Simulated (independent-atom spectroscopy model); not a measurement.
Calculated for a thin film: kinematic factor at the mean atomic weight, Rutherford cross section in the laboratory frame with L'Ecuyer screening, area = atoms × cross section. Energy loss, isotope splitting and nuclear resonances are left out, resolution is ideal, and atoms about as light as the ion give no peak. Conditions: 0.3 MeV ¹H ions, scattering angle 170°.

Task: Which composition gives this spectrum?

```tsv
energy (keV)	relative intensity
233.6	1.5
289.1	100.0
```

In this model the signal per atom, relative to the largest, is 0.0295 for the peak at 233.6, 1.00 for the peak at 289.1.

A. AgO
B. Ag₃O
C. Ag₂O₃
D. Ag₂O

Result: D. Assignments: 233.6 O, 289.1 Ag. Intensity over signal per atom gives O 1.5/0.0295 ≈ 50, Ag 100.0/1.00 ≈ 100, in the ratio 1 : 2.
